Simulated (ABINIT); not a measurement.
# Nb (Im-3m) in ABINIT: a series of runs, part 3 of 3

ABINIT 10.8.3 (patched build). Earlier steps stand in the parts before.

### Step 6. Equation of state, HCTH407

Contents of run.abi:

```
# Datasets: one volume each
ndtset 7
getwfk -1
scalecart1 3*0.9795861087
scalecart2 3*0.9864848297
scalecart3 3*0.9932883884
scalecart4 3*1.0000000000
scalecart5 3*1.0066227096
scalecart6 3*1.0131594038
scalecart7 3*1.0196128224

# Pseudopotentials
pp_dirpath "./"
pseudos "Nb.GGA_PBE-JTH.xml"

# Structure
acell 3*1.0
rprim
    -3.1444097851     3.1444097851     3.1444097851
     3.1444097851    -3.1444097851     3.1444097851
     3.1444097851     3.1444097851    -3.1444097851
ntypat 1
znucl 41
natom 1
typat 1
xred
     0.0000000000     0.0000000000     0.0000000000

# Plane-wave basis
ecut 408.170794 eV
pawecutdg 30.0

# k points
kptopt 1
ngkpt 11 11 11
nshiftk 1
shiftk 0.0 0.0 0.0

# Exchange and correlation
ixc 27

# Bands and occupations
nband 11
occopt 3
tsmear 0.05 eV

# SCF cycle
nstep 100
tolvrs 1.0e-9

# Output
iomode 3
prtwf 1
prtden 0
prteig 0
prtebands 0
```

Potentials or basis: JTH PAW PBE v2.0.

Started as:

```sh
> abinit run.abi > log 2>&1
```

run.abo:

```text
.Version 10.8.3 of ABINIT
 DATASET    1 : space group Im -3 m (#229); Bravais cI (body-center cubic)
================================================================================
 Values of the parameters that define the memory need for DATASET  1.
     intxc =       0    ionmov =       0      iscf =       7    lmnmax =      18
     lnmax =       6     mgfft =      20  mpssoang =       3    mqgrid =    3001
     natom =       1  nloc_mem =       2    nspden =       1   nspinor =       1
    nsppol =       1      nsym =      48    n1xccc =       1    ntypat =       1
    occopt =       3   xclevel =       2
       mpw =         335          nfft =        8000          nkpt =          56
 PAW method is used; the additional fine FFT grid is defined by:
   mgfftf=        30    nfftf =     27000
================================================================================
================================================================================
[... 71 lines left out ...]
 DATASET    7 : space group Im -3 m (#229); Bravais cI (body-center cubic)
================================================================================
 Values of the parameters that define the memory need for DATASET  7.
     intxc =       0    ionmov =       0      iscf =       7    lmnmax =      18
     lnmax =       6     mgfft =      20  mpssoang =       3    mqgrid =    3001
     natom =       1  nloc_mem =       2    nspden =       1   nspinor =       1
    nsppol =       1      nsym =      48    n1xccc =       1    ntypat =       1
    occopt =       3   xclevel =       2
       mpw =         374          nfft =        8000          nkpt =          56
 PAW method is used; the additional fine FFT grid is defined by:
   mgfftf=        30    nfftf =     27000
================================================================================
================================================================================

--------------------------------------------------------------------------------
------------- Echo of variables that govern the present computation ------------
--------------------------------------------------------------------------------
 -outvars: echo values of preprocessed input variables --------
            acell      1.0000000000E+00  1.0000000000E+00  1.0000000000E+00 Bohr
              amu      9.29063800E+01
             ecut      1.50000000E+01 Hartree
           getwfk          -1
             iscf           7
                       outvar_i_n : Printing only first  50 k-points.
[... 117 lines left out ...]
 Compensation charge density is not taken into account in XC energy/potential

   2.03574856E+02                                ecore*ucvol(ha*bohr**3)
--------------------------------------------------------------------------------

================================================================================

--- !BeginCycle
iteration_state: {dtset: 1, }
solver: {iscf: 7, nstep: 100, nline: 4, wfoptalg: 10, }
tolerances: {tolvrs: 1.00E-09, }
...
[... 1233 lines left out ...]
-Cartesian components of stress tensor (GPa)         [Pressure= -1.5713E+01 GPa]
- sigma(1 1)=  1.57132370E+01  sigma(3 2)=  0.00000000E+00
- sigma(2 2)=  1.57132370E+01  sigma(3 1)=  0.00000000E+00
- sigma(3 3)=  1.57132370E+01  sigma(2 1)=  0.00000000E+00

== END DATASET(S) ==============================================================
================================================================================

 -outvars: echo values of variables after computation  --------
            acell      1.0000000000E+00  1.0000000000E+00  1.0000000000E+00 Bohr
           etotal1    -5.7756975158E+01
           etotal2    -5.7757205241E+01
           etotal3    -5.7757103504E+01
           etotal4    -5.7756713184E+01
           etotal5    -5.7756053098E+01
           etotal6    -5.7755153584E+01
           etotal7    -5.7754037957E+01
            fcart1    -0.0000000000E+00 -0.0000000000E+00 -0.0000000000E+00
            fcart2    -0.0000000000E+00 -0.0000000000E+00 -0.0000000000E+00
            fcart3    -0.0000000000E+00 -0.0000000000E+00 -0.0000000000E+00
            fcart4    -0.0000000000E+00 -0.0000000000E+00 -0.0000000000E+00
            fcart5    -0.0000000000E+00 -0.0000000000E+00 -0.0000000000E+00
            fcart6    -0.0000000000E+00 -0.0000000000E+00 -0.0000000000E+00
            fcart7    -0.0000000000E+00 -0.0000000000E+00 -0.0000000000E+00
            rprim1    -3.0802201455E+00  3.0802201455E+00  3.0802201455E+00
                       3.0802201455E+00 -3.0802201455E+00  3.0802201455E+00
                       3.0802201455E+00  3.0802201455E+00 -3.0802201455E+00
[... 17 lines left out ...]
                       3.2060805358E+00  3.2060805358E+00 -3.2060805358E+00
           strten1    -1.0609956483E-04 -1.0609956483E-04 -1.0609956483E-04
                       0.0000000000E+00  0.0000000000E+00  0.0000000000E+00
           strten2     2.7512055817E-05  2.7512055817E-05  2.7512055817E-05
                       0.0000000000E+00  0.0000000000E+00  0.0000000000E+00
           strten3     1.4978059540E-04  1.4978059540E-04  1.4978059540E-04
                       0.0000000000E+00  0.0000000000E+00  0.0000000000E+00
           strten4     2.6101189208E-04  2.6101189208E-04  2.6101189208E-04
                       0.0000000000E+00  0.0000000000E+00  0.0000000000E+00
           strten5     3.6170361569E-04  3.6170361569E-04  3.6170361569E-04
                       0.0000000000E+00  0.0000000000E+00  0.0000000000E+00
           strten6     4.5232954322E-04  4.5232954322E-04  4.5232954322E-04
                       0.0000000000E+00  0.0000000000E+00  0.0000000000E+00
           strten7     5.3408206916E-04  5.3408206916E-04  5.3408206916E-04
                       0.0000000000E+00  0.0000000000E+00  0.0000000000E+00
 Calculation completed.
```

What came out:

```
Equilibrium volume                      : 17.76 Å³/atom
Bulk modulus                            : 183 GPa
Pressure derivative of the bulk modulus : 4.0
```

Energy against volume, from the lowest point:
```tsv
volume (Å³/atom)	energy (meV/atom)
17.322	6.26
17.691	0.00
18.060	2.77
18.428	13.39
18.797	31.35
19.165	55.83
19.534	86.19
```

Caveat: the cutoff is too short for stress, so the log's stress isn't used; pressures at fixed basis lie under the slope of the energies; the PAW data sets were made with another functional, which shifts forces and pressure a little.

### Step 7. Overview

```tsv
task	level	potentials or basis	cutoff (eV)	fine-grid cutoff	gap on the mesh (eV)	V0 of scaled cells (Å³/atom)	B0 (GPa)
band structure	AM05	JTH PAW PBE v2.0	408	816.342 eV	none	-	-
equation of state	LDA-PZ	JTH PAW LDA v2.0	408	816.342 eV	-	-	-
equation of state	PBEsol	JTH PAW PBE v2.0	571	1142.88 eV	-	17.59	183
band structure	LDA	PseudoDojo NC SR LDA v0.4 stringent	1116	-	none	-	-
equation of state	HCTH407	JTH PAW PBE v2.0	408	816.342 eV	-	17.76	183
```

Alike in all rows: no spin polarisation; cell as given; k mesh 11 × 11 × 11; smearing fermi-dirac 0.05 eV.

Caveats: the PAW data sets were made with another functional, which shifts forces and pressure a little (some runs); pressures at fixed basis lie under the slope of the energies (some runs); the minimum lies near or beyond the end of the volumes run (some runs).

Total energies depend on the potentials used, so only differences within one code and one set of settings carry meaning.

### Step 8. How close it comes

Step 4. Against the measured bulk modulus of Nb, 169 GPa (quoted in “Pressure effects on the electronic structure and superconductivity of (TaNb)0.67(HfZrTi)0.33 high entropy alloy”, 2019, arxiv:1910.08312), the calculated 183 GPa is off by +8.0 %. The fit is for a static lattice scaled at fixed shape and fixed fractional positions.

Step 6. A measured bulk modulus of Nb is 169 GPa (quoted in “Pressure effects on the electronic structure and superconductivity of (TaNb)0.67(HfZrTi)0.33 high entropy alloy”, 2019, arxiv:1910.08312); the calculated 183 GPa misses it by +8.1 %. The fit is for a static lattice scaled at fixed shape and fixed fractional positions.
